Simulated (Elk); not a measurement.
## GaP: the change of smallest direct gap on path with volume per atom

All results are calculated (Elk 11.2.3 patched). All-electron APW+lo DFT of a crystal at fixed atoms; Kohn-Sham levels at symmetry points; band -1 is the highest filled and +1 the lowest empty one at that point, spin up along a +z start moment, with the sphere and l that carry most of the state.

Cell of the first row (space group F-43m, No. 216):
```
cell vectors (Å)
   0.0000     2.6696     2.6696
   2.6696     0.0000     2.6696
   2.6696     2.6696     0.0000
atoms (fractions of the cell vectors)
Ga  0.00000  0.00000  0.00000
P   0.75000  0.75000  0.75000
```

Settings of every row: method all-electron APW+lo; functional PBE; relativity scalar; k mesh 10x10x10; filling fermi-dirac; smearing width 0.0272 eV; radius times cutoff 8; density cutoff 16 1/bohr; wave l max 10; potential l max 7; inner l max 3; radial mesh scale 2; empty states per atom 8; radial step 4; loop limit 120; point nuclei yes; added local orbitals P d.

Atom:
```csv
element,start moment (sign of the seed field),sphere radius (Å)
Ga,0,1.1324
P,0,1.0372
```

Limits: semilocal functionals tend to give too small a gap.

```csv
row,volume per atom (Å³),smallest direct gap on path (eV),band gap (eV)
1,19.026,2.34,1.476
2,19.431,2.162,1.518
3,19.836,1.989,1.557
4,20.038,1.905,1.575
5,20.24,1.821,1.593
6,20.443,?,?
7,20.645,1.658,1.612
8,21.05,1.5,1.5
9,21.455,1.346,1.346
```

Question: what smallest direct gap on path should row 6 give?

Worked fit of smallest direct gap on path. Take t = volume per atom − 20, in Å³. The shown rows have t = -0.974, -0.569, -0.164, 0.038, 0.24, 0.645, 1.05, 1.455. Least squares give smallest direct gap on path = 1.9204 − 0.41628 × t + 0.01484 × t² eV; a straight line predicts inner rows, each left out in turn, worse (root mean square 0.007 against 0.00035 eV). All shown rows lie on it to the printed digit. The withheld row has t = 0.443, so the fit gives 1.9204 − 0.41628 × (0.443) + 0.01484 × (0.443)² = 1.739 eV.

The calculation gave 1.739 eV. The fit meets it to the printed digit.

The other values of row 6: band gap 1.61 eV.

Run times: 9 timed runs behind this (inputs of 2 atoms) needed 1.8 to 2.7 min of wall time each (median 2.4 min), on one thread of Arm Neoverse N1 or Arm Neoverse V1. Launch command: `OMP_NUM_THREADS=1 elk`. The hosts were shared with other jobs, which can slow a run.
